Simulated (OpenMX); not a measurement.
Set up this calculation in OpenMX 3.8.5, as an ASE script.

| Item | Value |
| --- | --- |
| Task | single point |
| Functional | PBE |
| Dispersion | D3(BJ) |
| Potentials or basis | OpenMX 2013 PBE set, Ir7.0-s3p2d2f1, Sn7.0-s3p2d2, grid cutoff 500 Ry |
| k mesh | 5 × 5 × 5 |
| Occupations | fermi-dirac, width 0.05 eV |
| Spin | no spin polarisation |
| Mixing scheme | rmm-diisk |
| SCF threshold | 1e-08 Ha |
| Solver | band |
| Max SCF cycles | 100 |

The structure of Sn2Ir lies in POSCAR:

```
Sn2Ir
1.0
    0.0000000000      3.1690000000      3.1690000000
    3.1690000000      0.0000000000      3.1690000000
    3.1690000000      3.1690000000      0.0000000000
Ir Sn
1 2
Direct
    0.0000000000      0.0000000000      0.0000000000
    0.7500000000      0.7500000000      0.7500000000
    0.2500000000      0.2500000000      0.2500000000
```

One way to write it, as run:

run.py

```python
from ase.io import read
from ase.calculators.openmx import OpenMX
from ase.calculators.mixing import SumCalculator
from dftd3.ase import DFTD3

atoms = read('POSCAR')

def calculator():
    omx = OpenMX(
        label='Sn2Ir',
        command='openmx',
        nohup=True,
        xc='GGA-PBE',
        kpts=(5, 5, 5),
        system_currentdirectory='./',
        data_path='./DFT_DATA13',
        level_of_fileout=0,
        definition_of_atomic_species=[['Ir', 'Ir7.0-s3p2d2f1', 'Ir_PBE13'], ['Sn', 'Sn7.0-s3p2d2', 'Sn_PBE13']],
        atoms_speciesandcoordinates_unit='Ang',
        atoms_speciesandcoordinates=[['1', 'Ir', '0', '0', '0', 7.5, 7.5], ['2', 'Sn', '0', '0', '0', 7.0, 7.0], ['3', 'Sn', '0', '0', '0', 7.0, 7.0]],
        scf_spinpolarization='off',
        scf_electronictemperature=580.226,
        scf_energycutoff=500.0,
        scf_maxiter=100,
        scf_eigenvaluesolver='band',
        scf_mixing_type='rmm-diisk',
        scf_init_mixing_weight=0.05,
        scf_min_mixing_weight=0.001,
        scf_max_mixing_weight=0.3,
        scf_mixing_history=25,
        scf_mixing_startpulay=8,
        scf_criterion=1e-08,
    )
    return SumCalculator([omx, DFTD3(method='pbe', damping='d3bj')])

atoms.calc = calculator()
print('stress_eV_A3', atoms.get_stress().round(8).tolist())
print('forces_eV_A', atoms.get_forces().round(6).tolist())
print('energy_eV', round(atoms.get_potential_energy(), 6))
print('dispersion_eV', round(atoms.calc.mixer.calcs[1].get_potential_energy(atoms), 6))
```

Potentials or basis: OpenMX 2013 PBE set, Ir7.0-s3p2d2f1, Sn7.0-s3p2d2, grid cutoff 500 Ry.

The run is started by

```bash
$ python run.py > run.log
```

Results of the run:

The pressure is -1.6 GPa, the band gap on the k mesh is none (metal or under the smearing width) and the mulliken charges are Ir -0.60; Sn +0.30 e. The dispersion energy per atom is -0.494 eV.

Caveat: Mulliken charges move with the basis; the basis of atomic orbitals isn't converged, which shifts pressures, moduli and gaps; pairwise dispersion overbinds metals, which lowers pressure and volume.

Wall time 4.5 min on 1 thread of AMD EPYC 7R43 64-Core Processor (Zen 3), with other jobs on the host, peak memory 1.1 GiB.
